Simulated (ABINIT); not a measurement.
# NaHF2 (R-3m) in ABINIT: reference runs

Aim: a first look at NaHF2 with PBE, on the cell as given.

Program: ABINIT 10.8.3 (patched build). These are calculated values, not measurements. Logs are shortened: lines on timing, memory, paths and dates and some standing lists are left out, and cuts for length are marked. The log counts tension as positive stress, the text compression.

## Step 1: Starting point

Symmetry: R-3m, No. 166, trigonal system. The conventional cell has a = 3.474 Å, b = 3.474 Å, c = 13.750 Å, α = 90.00°, β = 90.00°, γ = 120.00°. Na (site symmetry -3m) is surrounded by 6 F at 2.32 Å. Around F (site symmetry 3m) lie 1 H at 1.13 Å. Around H (site symmetry -3m) lie 2 F at 1.13 Å.

## Step 2: Single point, PBE

run.abi

```
# Pseudopotentials
pp_dirpath "./"
pseudos "Na.GGA_PBE-JTH.xml, F.GGA_PBE-JTH.xml, H.GGA_PBE-JTH.xml"

# Structure
acell 5.0029827547 5.0029827547 5.0029827547 Angstrom
rprim
     0.3471928818     0.2004519037     0.9161201543
    -0.3471928818     0.2004519037     0.9161201543
     0.0000000000    -0.4009038075     0.9161201543
ntypat 3
znucl 11 9 1
natom 4
typat 1 2 2 3
xred
     0.0000000000     0.0000000000     0.0000000000
     0.5824000000     0.5824000000     0.5824000000
     0.4176000000     0.4176000000     0.4176000000
     0.5000000000     0.5000000000     0.5000000000

# Plane-wave basis
ecut 1088.455450 eV
pawecutdg 62.0
pawovlp 30

# k points
kptopt 1
ngkpt 9 9 9
nshiftk 1
shiftk 0.0 0.0 0.0

# Exchange and correlation
ixc 11

# Bands and occupations
nband 16
occopt 3
tsmear 0.05 eV

# SCF cycle
nstep 100
tolvrs 1.0e-9

# Output
iomode 3
prtwf 0
prtden 0
prteig 0
prtebands 0
enunit 1
```

Potentials or basis: JTH PAW PBE v2.0.

On the command line:

```
> abinit run.abi > log 2>&1
```

run.abo:

```text
.Version 10.8.3 of ABINIT
 Symmetries : space group R-3 m (#166); Bravais hR (rhombohedral)
================================================================================
 Values of the parameters that define the memory need of the present run
     intxc =       0    ionmov =       0      iscf =      17    lmnmax =       8
     lnmax =       4     mgfft =      54  mpssoang =       2    mqgrid =    3001
     natom =       4  nloc_mem =       2    nspden =       1   nspinor =       1
    nsppol =       1      nsym =      12    n1xccc =       1    ntypat =       3
    occopt =       3   xclevel =       2
       mpw =        3936          nfft =      157464          nkpt =          85
 PAW method is used; the additional fine FFT grid is defined by:
   mgfftf=        72    nfftf =    373248
================================================================================
================================================================================

--------------------------------------------------------------------------------
------------- Echo of variables that govern the present computation ------------
--------------------------------------------------------------------------------
 -outvars: echo values of preprocessed input variables --------
            acell      9.4542672190E+00  9.4542672190E+00  9.4542672190E+00 Bohr
              amu      2.29897680E+01  1.89984032E+01  1.00794000E+00
             ecut      4.00000000E+01 Hartree
           enunit           1
                       outvar_i_n : Printing only first  50 k-points.
              ixc          11
                       outvar_i_n : Printing only first  50 k-points.
         kptrlatt        9    0    0      0    9    0      0    0    9
          kptrlen      5.90841771E+01
            natom           4
            nband          16
            ngfft          54      54      54
          ngfftdg          72      72      72
             nkpt          85
            nstep         100
             nsym          12
           ntypat           3
                       prtocc : prtvol=0, do not print more k-points.
           occopt           3
        pawecutdg      6.20000000E+01 Hartree
          pawovlp      3.0000000000E+01
         pawxcdev           0
           prtden           0
        prtebands           0
           prteig           0
            prtwf           0
            rprim      3.4719288180E-01  2.0045190370E-01  9.1612015430E-01
                      -3.4719288180E-01  2.0045190370E-01  9.1612015430E-01
                       0.0000000000E+00 -4.0090380750E-01  9.1612015430E-01
          spgroup         166
           tolvrs      1.00000000E-09
           tsmear      1.83746611E-03 Hartree
            typat      1  2  2  3
           useylm           1
                       outvars : Printing only first  50 k-points.
           xangst      0.0000000000E+00  0.0000000000E+00  0.0000000000E+00
                      -3.3111052405E-17 -2.9137372759E-10  8.0079999998E+00
                       1.2032977454E-17 -2.0892471974E-10  5.7419999998E+00
                       2.1078074951E-17 -2.5014928858E-10  6.8749999998E+00
            xcart      0.0000000000E+00  0.0000000000E+00  0.0000000000E+00
                      -6.2570820785E-17 -5.5061654543E-10  1.5132926816E+01
                       2.2739031867E-17 -3.9481050125E-10  1.0850807415E+01
                       3.9831788918E-17 -4.7271364600E-10  1.2991867115E+01
             xred      0.0000000000E+00  0.0000000000E+00  0.0000000000E+00
                       5.8240000000E-01  5.8240000000E-01  5.8240000000E-01
                       4.1760000000E-01  4.1760000000E-01  4.1760000000E-01
                       5.0000000000E-01  5.0000000000E-01  5.0000000000E-01
            znucl       11.00000    9.00000    1.00000

================================================================================

 chkinp: Checking input parameters for consistency.

================================================================================
== DATASET  1 ==================================================================

--- !DatasetInfo
iteration_state: {dtset: 1, }
dimensions: {natom: 4, nkpt: 85, mband: 16, nsppol: 1, nspinor: 1, nspden: 1, mpw: 3936, }
cutoff_energies: {ecut:  40.0, pawecutdg:  62.0, }
electrons: {nelect:   2.40000000E+01, charge:   0.00000000E+00, occopt:   3.00000000E+00, tsmear:   1.83746611E-03, }
meta: {optdriver: 0, ionmov: 0, optcell: 0, iscf: 17, paral_kgb: 0, }
...

 Exchange-correlation functional for the present dataset will be:
  GGA: Perdew-Burke-Ernzerhof functional - ixc=11
  J.P.Perdew, K.Burke, M.Ernzerhof, PRL 77, 3865 (1996)

 Real(R)+Recip(G) space primitive vectors, cartesian coordinates (Bohr,Bohr^-1):
 R(1)=  3.2824543  1.8951259  8.6612447  G(1)=  0.1523250  0.0879449  0.0384856
[... 92 lines left out ...]
- [  0.0000E+00,   0.0000E+00,   0.0000E+00, Na]
- [  5.8240E-01,   5.8240E-01,   5.8240E-01,  F]
- [  4.1760E-01,   4.1760E-01,   4.1760E-01,  F]
- [  5.0000E-01,   5.0000E-01,   5.0000E-01,  H]
cartesian_forces: # hartree/bohr
- [ -4.33680869E-19,   4.33680869E-19,   2.16840434E-19, ]
- [ -5.45986548E-19,  -1.11492050E-18,   6.22231337E-03, ]
- [  1.41334829E-18,   2.47558760E-19,  -6.22231337E-03, ]
- [ -4.33680869E-19,   4.33680869E-19,   2.16840434E-19, ]
force_length_stats: {min:   6.50521303E-19, max:   6.22231337E-03, mean:   3.11115669E-03, }
...

 Integrated electronic density in atomic spheres:
 ------------------------------------------------
 Atom  Sphere_radius  Integrated_density
    1        1.60199          7.62582584
    2        1.40289          5.70089303
    3        1.40289          5.70089303
    4        0.99495          0.48426239

================================================================================

 ----iterations are completed or convergence reached----

 Mean square residual over all n,k,spin=   13.171E-09; max=  14.561E-06
 reduced coordinates (array xred) for    4 atoms
       0.000000000000      0.000000000000      0.000000000000
       0.582400000000      0.582400000000      0.582400000000
       0.417600000000      0.417600000000      0.417600000000
       0.500000000000      0.500000000000      0.500000000000
 rms dE/dt=  3.8108E-02; max dE/dt=  5.3893E-02; dE/dt below (all hartree)
    1       0.000000000000      0.000000000000      0.000000000000
    2      -0.053892978985     -0.053892978985     -0.053892978985
    3       0.053892978985      0.053892978985      0.053892978985
    4       0.000000000000      0.000000000000      0.000000000000

 cartesian coordinates (angstrom) at end:
    1      0.00000000000000     0.00000000000000     0.00000000000000
    2     -0.00000000000000    -0.00000000029137     8.00799999976006
    3      0.00000000000000    -0.00000000020892     5.74199999982795
    4      0.00000000000000    -0.00000000025015     6.87499999979400

 cartesian forces (hartree/bohr) at end:
    1     -0.00000000000000     0.00000000000000     0.00000000000000
    2     -0.00000000000000    -0.00000000000000     0.00622231337196
    3      0.00000000000000     0.00000000000000    -0.00622231337196
    4     -0.00000000000000     0.00000000000000     0.00000000000000
 frms,max,avg= 2.5402488E-03 6.2223134E-03   0.000E+00  0.000E+00  0.000E+00 h/b

 cartesian forces (eV/Angstrom) at end:
    1     -0.00000000000000     0.00000000000000     0.00000000000000
    2     -0.00000000000000    -0.00000000000000     0.31996421828885
    3      0.00000000000000     0.00000000000000    -0.31996421828885
    4     -0.00000000000000     0.00000000000000     0.00000000000000
 frms,max,avg= 1.3062485E-01 3.1996422E-01   0.000E+00  0.000E+00  0.000E+00 e/A
 length scales=  9.454267219023  9.454267219023  9.454267219023 bohr
              =  5.002982754700  5.002982754700  5.002982754700 angstroms
 Fermi (or HOMO) energy (eV) =  -2.80948   Average Vxc (eV)=  -7.88583
 Eigenvalues (   eV  ) for nkpt=  85  k points:
 kpt#   1, nband= 16, wtk=  0.00137, kpt=  0.0000  0.0000  0.0000 (reduced coord)
 -50.77003  -24.72392  -23.62341  -22.66074  -22.66074  -22.44753   -9.15802   -4.71087
  -4.71087   -4.41532   -4.41532   -4.34145    2.75367    9.06692   10.31887   13.49537
 prteigrs : prtvol=0 or 1, do not print more k-points.

--- !EnergyTerms
iteration_state     : {dtset: 1, }
comment             : Components of total free energy in Hartree
kinetic             :  2.88620023303768E+01
hartree             :  3.55393719383114E+01
xc                  : -9.85192448425037E+00
Ewald energy        : -5.02885514623412E+01
psp_core            :  2.21484721945657E+00
local_psp           : -9.07427753155540E+01
PAW spherical_terms : -1.33747613645528E+01
internal            : -9.76417911385535E+01
'-kT*entropy'       : -1.60888534776487E-15
total_energy        : -9.76417911385535E+01
total_energy_eV     : -2.65696849242059E+03
...

--- !EnergyTermsDC
iteration_state     : {dtset: 1, }
comment             : '"Double-counting" decomposition of free energy'
band_energy         : -1.46870719787560E+01
Ewald energy        : -5.02885514623412E+01
psp_core            :  2.21484721945657E+00
xc_dc               : -3.26246859986087E+01
PAW spherical_terms : -2.25632803700474E+00
internal            : -9.76417902572540E+01
'-kT*entropy'       : -1.60888534776487E-15
total_energy_dc     : -9.76417902572540E+01
total_energy_dc_eV  : -2.65696846843920E+03
...

--- !EnergyTermsWithPAWCore
iteration_state     : {dtset: 1, }
comment             : 'Components of total free energy, including PAW core contributions'
Total energy        : -3.62969874648520E+02
Total energy DC     : -3.62969873767220E+02
Total energy (eV)   : -9.87691345471618E+03
Total energy DC (eV): -9.87691343073480E+03
...

 Cartesian components of stress tensor (hartree/bohr^3)
  sigma(1 1)= -4.92544612E-05  sigma(3 2)=  2.47496489E-13
  sigma(2 2)= -4.92544589E-05  sigma(3 1)=  0.00000000E+00
  sigma(3 3)= -1.41723148E-04  sigma(2 1)=  0.00000000E+00

-Cartesian components of stress tensor (GPa)         [Pressure=  2.3560E+00 GPa]
- sigma(1 1)= -1.44911628E+00  sigma(3 2)=  7.28159811E-09
- sigma(2 2)= -1.44911621E+00  sigma(3 1)=  0.00000000E+00
- sigma(3 3)= -4.16963898E+00  sigma(2 1)=  0.00000000E+00

== END DATASET(S) ==============================================================
================================================================================

 -outvars: echo values of variables after computation  --------
            acell      9.4542672190E+00  9.4542672190E+00  9.4542672190E+00 Bohr
           etotal     -9.7641790257E+01
            fcart     -4.3368086899E-19  4.3368086899E-19  2.1684043450E-19
                      -5.4598654818E-19 -1.1149204980E-18  6.2223133720E-03
                       1.4133482862E-18  2.4755876002E-19 -6.2223133720E-03
                      -4.3368086899E-19  4.3368086899E-19  2.1684043450E-19
            rprim      3.4719288180E-01  2.0045190370E-01  9.1612015430E-01
                      -3.4719288180E-01  2.0045190370E-01  9.1612015430E-01
                       0.0000000000E+00 -4.0090380750E-01  9.1612015430E-01
           strten     -4.9254461204E-05 -4.9254458854E-05 -1.4172314830E-04
                       2.4749648914E-13  0.0000000000E+00  0.0000000000E+00
           xangst      0.0000000000E+00  0.0000000000E+00  0.0000000000E+00
                      -3.3111052405E-17 -2.9137372759E-10  8.0079999998E+00
                       1.2032977454E-17 -2.0892471974E-10  5.7419999998E+00
                       2.1078074951E-17 -2.5014928858E-10  6.8749999998E+00
             xred      0.0000000000E+00  0.0000000000E+00  0.0000000000E+00
                       5.8240000000E-01  5.8240000000E-01  5.8240000000E-01
                       4.1760000000E-01  4.1760000000E-01  4.1760000000E-01
                       5.0000000000E-01  5.0000000000E-01  5.0000000000E-01
 Calculation completed.
```

It took 7.2 min on 1 thread of Intel Xeon Platinum 8259CL at 2.50GHz (Skylake/Cascade Lake), shared host; peak memory 0.32 GiB.

Results:

```
Free energy            : -2656.9685 eV
Pressure               : 2.4 GPa
Largest force          : 0.320 eV/Å
Band gap on the k mesh : 6.96 eV, indirect (least direct gap 7.10 eV)
```

Forces in eV/Å, atoms in the order of the input:
```
Na   0.000  0.000  0.000
F    0.000  0.000  0.320
F    0.000  0.000 -0.320
H    0.000  0.000  0.000
```

Caveat: an odd mesh through Γ misses points on the zone boundary, where band edges often lie; the atomic spheres overlap. Expect the measured gap to be larger: semilocal functionals such as PBE lack the derivative discontinuity.
